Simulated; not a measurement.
# CuO (Tenorite) (Cc): reference runs

Reference runs on CuO (Tenorite): the cell as given and a disturbed copy.

Everything below comes from runs of the program. Logs are shortened: lines on timing, memory, paths and dates and some standing lists are left out, and cuts for length are marked.

## Step 1: Starting point

Symmetry: Cc, No. 9, monoclinic system. The conventional cell has a = 4.689 Å, b = 3.427 Å, c = 5.132 Å, α = 90.00°, β = 99.65°, γ = 90.00°. Cu (site symmetry 1) has 4 O at 1.91 to 2.02 Å as nearest neighbours. O (site symmetry 1) is surrounded by 4 Cu at 1.91 to 2.02 Å.

## Step 2: Single point, PBE

input.yaml

```yaml
crystal:
  lattice:
    - [2.34465, -1.7134, 0.0]
    - [2.34465, 1.7134, 0.0]
    - [-0.8605543552, 0.0, 5.0594363927]
  atoms:
    - { symbol: Cu, position: [0.4968, 0.0032, 0.5] }
    - { symbol: Cu, position: [0.0032, 0.4968, 0.0] }
    - { symbol: O, position: [0.4056, 0.5714, 0.7537] }
    - { symbol: O, position: [0.5714, 0.4056, 0.2537] }
hamiltonian:
  xc: pbe
  pseudopotentials: { kind: paw }
kpoints:
  mp_grid: { grid: [10, 10, 5] }
scf:
  occupations: { method: fermi_dirac, width: 0.05 }
output:
  forces: true
  stress: true
  eigenvalues: true
  write_density: true
  write_potential: true
  elf: true
  volumetric_format: npy
```

Potentials or basis: built-in PAW.

Launch:

```console
$ dft run input.yaml --threads 2 --pin off --max-ram 5120MiB --backend cpu --events-out ev --progress --plain --runs-dir out
```

Output:

```text
Warning: RAYON_NUM_THREADS=2 ignored (pool sized by the plan → 2); use --threads N
Engine: dft, x86_64-unknown-linux-gnu
Pseudopotentials: kind: paw
Pseudopotential: Cu, paw, valence charge 19, recommended cutoff 420 eV (normal), Cu.paw
Pseudopotential: O, paw, valence charge 6, recommended cutoff 420 eV (normal), O.paw
Functional definition: PBE
  parameter kappa = 0.804
  parameter beta = 0.06672455060314922
  exchange = pbe_x(kappa = kappa, mu = beta*pi^2/3)
  correlation = pbe_c(beta = beta)
Crystal: 4 atoms, lattice volume = 40.651 Å³
Basis set: ecut = 420 eV, 789 PW (Γ), exchange–correlation on 40×40×72 points (8 copies of the dense FFT grid, shifted against one another)
Bands: 30, of which v1, the nominal top of the filled ones, is band 25 counted from 1 (24 counted from 0)
Symmetry: 2 space group operations
Space group: Cc (ITA 9), of the structure as read, at distance tolerance 3.4e-5 Å
k-points: 141 of 500 (time reversal used)
Non-local potential: Cu, projectors of the file, l = 0: 3, l = 1: 2, l = 2: 3, l = 3: 1
Non-local potential: O, projectors of the file, l = 0: 2, l = 1: 2, l = 2: 1
PAW form: soft (Blöchl's): semilocal exchange-correlation on the pseudo side does not see the compensation charge
PAW one-centre angular grid: Cu, 590 points (default); XC on 64 Gauss nodes
PAW one-centre angular grid: O, 110 points (default); XC on 64 Gauss nodes
Initial density: superposition of atomic densities (neutral atoms: chi_scale 0, normalization atom), corrected by the library's trained network
Initial wavefunctions: pseudopotential atomic-orbital guess
Functional: x = pbe(κ = 0.804, μ = 0.2195149727645171), c = pbe(β = 0.06672455060314922)
SCF iter   1: F=—  HF=-14382.318327 eV  |F-HF|=—  |Δ(HF+E_count)|=         —  Δρ=4.82e-3  dr2=2.33e-3  ethr=1.77e-3  ⟨swp⟩=5.8  Hψ=14717  notcnv=0
preconditioner: auto → Kerker (q_TF=auto, 2.824 Å⁻¹)  [metal: Δε(μ)=0.018 eV  Ē_g=11.228 eV  σ=0.050 eV  W_gap=0.09  n_scr=20 (ndim 8)  ℏωp=34.0 eV  f_vac=0.000  D(μ)=2.34/eV (n_scr^D=26)]
SCF iter   2: F=—  HF=-14382.317999 eV  |F-HF|=—  |Δ(HF+E_count)|=   3.28e-4  Δρ=2.38e-3  dr2=7.08e-4  ethr=4.67e-6  ⟨swp⟩=2.0  Hψ=7716  notcnv=0
SCF iter   3: F=—  HF=-14382.317871 eV  |F-HF|=—  |Δ(HF+E_count)|=   1.28e-4  Δρ=3.75e-4  dr2=4.65e-5  ethr=1.42e-6  ⟨swp⟩=2.7  Hψ=5954  notcnv=0
SCF iter   4: F=—  HF=-14382.317863 eV  |F-HF|=—  |Δ(HF+E_count)|=   8.12e-6  Δρ=1.30e-4  dr2=6.08e-6  ethr=9.30e-8  ⟨swp⟩=2.0  Hψ=6641  notcnv=0
SCF iter   5: F=—  HF=-14382.317864 eV  |F-HF|=—  |Δ(HF+E_count)|=   9.14e-7  Δρ=4.55e-5  dr2=6.20e-7  ethr=1.22e-8  ⟨swp⟩=2.1  Hψ=6601  notcnv=0
SCF iter   6: F=—  HF=-14382.317864 eV  |F-HF|=—  |Δ(HF+E_count)|=   2.20e-7  Δρ=2.92e-5  dr2=2.25e-7  ethr=2.00e-10  ⟨swp⟩=9.0  Hψ=33554  notcnv=0
SCF iter   7: F=-14382.317864 eV  HF=-14382.317864 eV  |F-HF|=9.16e-9  |Δ(HF+E_count)|=   7.58e-8  Δρ=7.94e-6  dr2=1.38e-8  ethr=2.00e-10  ⟨swp⟩=8.2  Hψ=26588  notcnv=0
SCF 1 converged in 7 iterations: F = -14382.317864 eV  dr2 = 1.38e-8
SCF converged after 7 iterations
Free energy (F): -14382.317864 eV
Harris-Foulkes:  -14382.317864 eV  (|F-HF|=9.16e-9)
Internal energy: -14382.298720 eV  (E = F + TS)
E sigma→0 (E₀):  -14382.308292 eV
Entropy (-TS):   -0.019144 eV (-4.786 meV/atom)
Fermi energy:    12.194980 eV
--- Per-component energies (eV) ---
  E_band       = -856.594245
  E_kinetic    = 943.096232
  E_local      = -9675.783805  (includes V_loc(G=0)·N_el)
  E_nonlocal   = 879.213069
  E_hartree    = 4191.719772
  E_xc         = -323.891079
  E_vxc        = -415.793119  (∫ρ·V_xc dr)
  E_paw        = -3639.821002  (= ΣΔE_a)
  E_vpaw       = -970.772857  (= ΣTr[D̂ρ^β])
  E_aug_tail   = 0.005471  (compensation charges beyond the density's cutoff)
  E_ewald      = -6756.837377
  E_smearing   = -0.019144  (= −TS)
  E_closure    = -0.000000  (closes the sum)
  Σ components = -14382.317864   (vs F -14382.317864, Δ=0.00e0)
--- Forces (eV/Å), atoms counted from 1 ---
  atom   1  Cu    -0.62911148    -0.34702354     0.24343303
  atom   2  Cu    -0.62911148     0.34702354     0.24343303
  atom   3  O      0.62911144    -0.30776810    -0.24342890
  atom   4  O      0.62911144     0.30776810    -0.24342890
  max |Σ_I F_I| component: 8.27e-6 eV/Å
--- Stress (GPa, compression-positive) ---
        5.471370       0.000000      -1.737939
        0.000000       6.672780       0.000000
       -1.737937       0.000000       4.945528
  P = ⅓ Tr σ = 5.6966 GPa (56.966 kbar)
--- Band table (eV; the first three rows and the last of 141) ---
  k-point 0: bands = ["-100.3861", "-100.3855", "-57.9196", "-57.9194", "-57.8920", "-57.8830", "-57.4737", "-57.4733", "-7.7610", "-6.4370", "4.0238", "6.6319", "6.9929", "8.8049", "8.8829", "8.9525", "9.1486", "9.4272", "9.5071", "9.6780", "9.8825", "9.9873", "10.0698", "10.5474", "12.4055", "13.1112", "13.8693", "18.1952", "20.3007", "25.4865"]
  k-point 1: bands = ["-100.3860", "-100.3856", "-57.9196", "-57.9194", "-57.8912", "-57.8839", "-57.4737", "-57.4733", "-7.6540", "-6.5887", "4.3977", "6.7161", "7.0126", "8.1767", "8.5683", "8.6408", "9.2236", "9.3852", "9.6719", "9.7419", "9.9381", "10.1178", "10.3586", "10.4503", "12.3740", "12.9642", "14.4034", "17.6290", "21.1441", "25.5237"]
  k-point 2: bands = ["-100.3859", "-100.3857", "-57.9195", "-57.9194", "-57.8889", "-57.8861", "-57.4736", "-57.4734", "-7.3582", "-6.9548", "5.4022", "6.6919", "6.9347", "7.1973", "8.1619", "8.2038", "9.3916", "9.4752", "9.7769", "9.8053", "9.8998", "10.0896", "10.6006", "10.7190", "12.3463", "12.6102", "15.5067", "16.6333", "22.8533", "24.7883"]
  k-point 140: bands = ["-100.3845", "-100.3844", "-57.9332", "-57.9321", "-57.8873", "-57.8856", "-57.4821", "-57.4812", "-6.3689", "-6.2590", "5.3426", "5.8411", "6.5285", "6.5976", "7.0128", "7.3995", "9.3632", "9.6515", "9.9362", "9.9557", "10.4649", "10.4759", "10.8633", "10.9554", "11.5129", "12.1577", "16.8236", "17.9779", "20.8052", "21.4823"]
```

rho_z.tsv:

```text
# z_ang	rho[e/angstrom^3]
# format = dft-planar-average/11
# lattice	2.344650000	-1.713400000	0.000000000
# lattice	2.344650000	1.713400000	0.000000000
# lattice	-0.860554355	0.000000000	5.059436393
# sites	4
# site	29	0.742047822	-0.845734240	2.529718196
# site	29	1.172325000	0.845734240	0.000000000
# site	8	1.642123232	0.284081720	3.813297209
# site	8	2.072400410	-0.284081720	1.283579013
0.000000	3.334751e0
0.142558	2.837684e0
0.285117	1.823413e0
0.427675	1.009253e0
0.570233	6.024990e-1
0.712792	4.874076e-1
[... 28 lines left out ...]
4.846983	1.830504e0
4.989542	2.840646e0
```

v_z.tsv:

```text
# z_ang	v_es[eV]	v_tot[eV]
# format = dft-planar-average/11
# xc	pbe
# density_cutoff_ev	1680
# datasets	Cu=:simpson_from_first_knot:soft	O=:simpson_from_first_knot:soft
# lattice	2.344650000	-1.713400000	0.000000000
# lattice	2.344650000	1.713400000	0.000000000
# lattice	-0.860554355	0.000000000	5.059436393
# sites	4
# site	29	0.742047822	-0.845734240	2.529718196
# site	29	1.172325000	0.845734240	0.000000000
# site	8	1.642123232	0.284081720	3.813297209
# site	8	2.072400410	-0.284081720	1.283579013
0.000000	8.152171e-1	-1.106906e1
0.142558	1.240594e0	-1.051381e1
0.285117	2.522272e0	-8.934525e0
0.427675	4.624789e0	-6.524663e0
0.570233	7.124569e0	-3.866943e0
0.712792	8.600153e0	-2.437948e0
[... 28 lines left out ...]
4.846983	2.496297e0	-9.036001e0
4.989542	1.237412e0	-1.055350e1
```

Run time: 12 s. Hardware: 2 threads of AMD EPYC 7R43 (Zen 3), shared host; peak memory 0.43 GiB.

What came out:

| Property | Result |
| --- | --- |
| Free energy | -14382.3179 eV |
| Pressure | 5.7 GPa |
| Largest force | 0.759 eV/Å |
| Band gap on the k mesh | none (metal or under the smearing width) |

Forces in eV/Å, atoms in the order of the input:
```
Cu  -0.629 -0.347  0.243
Cu  -0.629  0.347  0.243
O    0.629 -0.308 -0.243
O    0.629  0.308 -0.243
```

Levels at points of the mesh, in eV from the Fermi level:
| k point | band 21 | band 22 | band 23 | band 24 | band 25 | band 26 | band 27 | band 28 | band 29 | band 30 |
| --- | --- | --- | --- | --- | --- | --- | --- | --- | --- | --- |
| (0.00, 0.00, 0.00) | -2.31 | -2.21 | -2.13 | -1.65 | 0.21 | 0.92 | 1.67 | 6.00 | 8.11 | 13.29 |
| (0.00, -0.50, 0.00) | -2.05 | -1.59 | -1.49 | -1.39 | -0.03 | 0.29 | 4.85 | 6.26 | 6.90 | 11.05 |
| (-0.50, -0.50, 0.00) | -2.12 | -2.11 | -1.66 | -1.21 | -0.65 | 1.06 | 3.33 | 7.00 | 8.50 | 9.93 |

Caveat: the pressure holds a Pulay correction of +0.7 GPa for the finite cutoff; the run has no spin polarisation; semilocal functionals often make such compounds metallic where correlation or magnetic order opens a gap, which also shifts bond lengths. With open d or f shells a metallic result of PBE can be an artefact of self-interaction; +U or a hybrid may open a gap.

## Step 3: Single point, PBE (atoms moved at random, drawn with an rms of 0.05 Å)

input.yaml

```yaml
crystal:
  lattice:
    - [2.34465, -1.7134, 0.0]
    - [2.34465, 1.7134, 0.0]
    - [-0.8605543552, 0.0, 5.0594363927]
  atoms:
    - { symbol: Cu, position: [0.505702, -0.009996, 0.495236] }
    - { symbol: Cu, position: [0.011543, 0.501015, -0.002723] }
    - { symbol: O, position: [0.400118, 0.577525, 0.760988] }
    - { symbol: O, position: [0.576347, 0.414077, 0.25814] }
hamiltonian:
  xc: pbe
  pseudopotentials: { kind: paw }
kpoints:
  mp_grid: { grid: [10, 10, 5] }
scf:
  occupations: { method: fermi_dirac, width: 0.05 }
output:
  forces: true
  stress: true
  eigenvalues: true
```

Potentials or basis: built-in PAW.

Launch:

```console
$ dft run input.yaml --threads 2 --pin off --max-ram 5120MiB --backend cpu --events-out ev --progress --plain --runs-dir out
```

Output:

```text
Warning: RAYON_NUM_THREADS=2 ignored (pool sized by the plan → 2); use --threads N
Engine: dft, x86_64-unknown-linux-gnu
Pseudopotentials: kind: paw
Pseudopotential: Cu, paw, valence charge 19, recommended cutoff 420 eV (normal), Cu.paw
Pseudopotential: O, paw, valence charge 6, recommended cutoff 420 eV (normal), O.paw
Functional definition: PBE
  parameter kappa = 0.804
  parameter beta = 0.06672455060314922
  exchange = pbe_x(kappa = kappa, mu = beta*pi^2/3)
  correlation = pbe_c(beta = beta)
Crystal: 4 atoms, lattice volume = 40.651 Å³
Basis set: ecut = 420 eV, 789 PW (Γ), exchange–correlation on 40×40×72 points (8 copies of the dense FFT grid, shifted against one another)
Bands: 30, of which v1, the nominal top of the filled ones, is band 25 counted from 1 (24 counted from 0)
Symmetry: 1 space group operations
Space group: P1 (ITA 1), of the structure as read, at distance tolerance 3.4e-5 Å
k-points: 252 of 500 (time reversal used)
Non-local potential: Cu, projectors of the file, l = 0: 3, l = 1: 2, l = 2: 3, l = 3: 1
[... 21 lines left out ...]
Internal energy: -14382.220993 eV  (E = F + TS)
E sigma→0 (E₀):  -14382.230395 eV
Entropy (-TS):   -0.018805 eV (-4.701 meV/atom)
Fermi energy:    12.186178 eV
--- Per-component energies (eV) ---
  E_band       = -856.924348
  E_kinetic    = 943.249995
  E_local      = -9680.102096  (includes V_loc(G=0)·N_el)
  E_nonlocal   = 879.266401
  E_hartree    = 4193.603055
  E_xc         = -323.922783
  E_vxc        = -415.835462  (∫ρ·V_xc dr)
  E_paw        = -3639.797886  (= ΣΔE_a)
  E_vpaw       = -970.698728  (= ΣTr[D̂ρ^β])
  E_aug_tail   = 0.005365  (compensation charges beyond the density's cutoff)
  E_ewald      = -6754.523044
  E_smearing   = -0.018805  (= −TS)
  E_closure    = -0.000000  (closes the sum)
  Σ components = -14382.239798   (vs F -14382.239798, Δ=0.00e0)
--- Forces (eV/Å), atoms counted from 1 ---
  atom   1  Cu    -0.21195887     0.22804638     0.87702481
  atom   2  Cu    -1.11895486     0.52012460     0.81096587
  atom   3  O      0.90702846    -0.75254387    -1.05155854
  atom   4  O      0.42388541     0.00437062    -0.63642124
  max |Σ_I F_I| component: 1.09e-5 eV/Å
--- Stress (GPa, compression-positive) ---
        6.977848      -0.011856      -2.762680
       -0.011854       6.851274       0.740865
       -2.762679       0.740867       5.763504
  P = ⅓ Tr σ = 6.5309 GPa (65.309 kbar)
--- Band table (eV; the first three rows and the last of 252) ---
  k-point 0: bands = ["-100.4404", "-100.3480", "-57.9874", "-57.9418", "-57.8842", "-57.8420", "-57.5140", "-57.4437", "-7.7666", "-6.4493", "4.0290", "6.5796", "6.9655", "8.5905", "8.7794", "8.9025", "9.1784", "9.3797", "9.7105", "9.7772", "9.8937", "10.0137", "10.1239", "10.5589", "12.3993", "13.1081", "13.8625", "18.1965", "20.2962", "25.4569"]
  k-point 1: bands = ["-100.4405", "-100.3480", "-57.9874", "-57.9417", "-57.8842", "-57.8420", "-57.5140", "-57.4437", "-7.6607", "-6.5993", "4.3979", "6.6554", "6.9876", "8.0691", "8.5128", "8.6188", "9.2322", "9.3853", "9.7318", "9.7877", "9.9408", "10.1494", "10.3754", "10.4915", "12.3715", "12.9653", "14.4010", "17.6307", "21.1352", "25.4917"]
  k-point 2: bands = ["-100.4404", "-100.3480", "-57.9874", "-57.9416", "-57.8842", "-57.8421", "-57.5140", "-57.4437", "-7.3700", "-6.9590", "5.3853", "6.6144", "6.9301", "7.1441", "8.1503", "8.2054", "9.3760", "9.4601", "9.7646", "9.8519", "9.9007", "10.1111", "10.6142", "10.7642", "12.3496", "12.6204", "15.5080", "16.6353", "22.8323", "24.7525"]
  k-point 251: bands = ["-100.4391", "-100.3467", "-57.9997", "-57.9415", "-57.8963", "-57.8423", "-57.5222", "-57.4518", "-6.3933", "-6.2538", "5.3231", "5.8244", "6.5208", "6.5935", "7.0438", "7.4106", "9.3462", "9.6465", "9.8809", "9.9585", "10.4763", "10.4952", "10.8614", "10.9560", "11.4920", "12.1210", "16.8389", "17.9768", "20.7918", "21.4571"]
```

Run time: 12 s. Hardware: 2 threads of AMD EPYC 7R43 (Zen 3), shared host; peak memory 0.5 GiB.

Results:

| Quantity | Value |
| --- | --- |
| Free energy | -14382.2398 eV |
| Pressure | 6.5 GPa |
| Largest force | 1.579 eV/Å |
| Band gap on the k mesh | none (metal or under the smearing width) |

Forces on the atoms (eV/Å):
```
Cu  -0.212  0.228  0.877
Cu  -1.119  0.520  0.811
O    0.907 -0.753 -1.052
O    0.424  0.004 -0.636
```

Stress tensor (GPa, compression positive):
```
 6.98 -0.01 -2.76
-0.01  6.85  0.74
-2.76  0.74  5.76
```

Levels at points of the mesh, in eV from the Fermi level:
| k point | band 22 | band 23 | band 24 | band 25 | band 26 | band 27 | band 28 | band 29 |
| --- | --- | --- | --- | --- | --- | --- | --- | --- |
| (0.00, 0.00, 0.00) | -2.17 | -2.06 | -1.63 | 0.21 | 0.92 | 1.68 | 6.01 | 8.11 |
| (0.00, -0.50, 0.00) | -1.58 | -1.48 | -1.35 | -0.11 | 0.36 | 4.87 | 6.27 | 6.88 |
| (-0.50, 0.00, 0.00) | -1.57 | -1.48 | -1.37 | 0.00 | 0.27 | 4.92 | 6.28 | 6.91 |
| (-0.50, -0.50, 0.00) | -2.08 | -1.67 | -1.21 | -0.65 | 1.01 | 3.38 | 6.95 | 8.55 |

Caveat: the pressure holds a Pulay correction of +0.7 GPa for the finite cutoff; the run has no spin polarisation; semilocal functionals often make such compounds metallic where correlation or magnetic order opens a gap, which also shifts bond lengths.
